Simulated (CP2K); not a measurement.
**HgS under changes of volume**

One of the cells (25.047 Å³/atom); the others are scaled copies at fixed shape and fractional positions:

```xyz
2
Lattice="4.1378 0.0000 0.0000 2.0689 3.5834 0.0000 2.0689 1.1945 3.3785" Properties=species:S:1:pos:R:3 pbc="T T T"
Hg    0.0000    0.0000    0.0000
S     6.2067    3.5834    2.5339
```

Measurements of this composition are mostly on another form, of space group No. 152.

* Program: CP2K 2026.2
* Functional: PBEsol
* Potentials or basis: POTENTIAL_UZH Hg GTH-PBE-q12, S GTH-PBE-q6; TZVP-MOLOPT-PBE-GTH basis
* Density cutoff: 6123 eV
* k mesh: 8 × 8 × 8
* Occupations: fermi-dirac, width 0.05 eV
* Spin: no spin polarisation

```tsv
volume (Å³/atom)	energy over the lowest point (meV/atom)	pressure (GPa)
23.544	44.82	6.9
24.045	26.05	5.1
24.546	?	?
25.047	4.32	2.0
25.548	0.23	0.7
26.049	0.00	-0.5
26.550	3.22	-1.5
```

What does the run at 24.546 Å³/atom give?

Energy over the lowest point 12.75 meV/atom; pressure 3.4 GPa.

Worked out: A Birch-Murnaghan fit of order 3 (a polynomial in V^(-2/3)) to the other rows has its minimum at 25.83 Å³/atom with B0 = V·E''(V) = 60 GPa and B' = 4.9. It gives 12.75 meV/atom at 24.546 Å³/atom, against the run's 12.75, and -dE/dV = 3.4 GPa, against 3.4.

Energies are extrapolated to zero smearing.

Caveats: the potentials were made for another functional, which shifts forces and pressure; the basis of atomic orbitals isn't converged, which shifts pressures, moduli and gaps.

Timing: 7 timed runs behind this (PBEsol single point; inputs of 2 atoms) took 16 to 21 s of wall time each (median 16 s), on 2 threads of Arm Neoverse V1. Launch command: `OMP_NUM_THREADS=2 cp2k.psmp -i hgs_eos.inp -o hgs_eos.out`. The hosts were shared, so the times are rough.
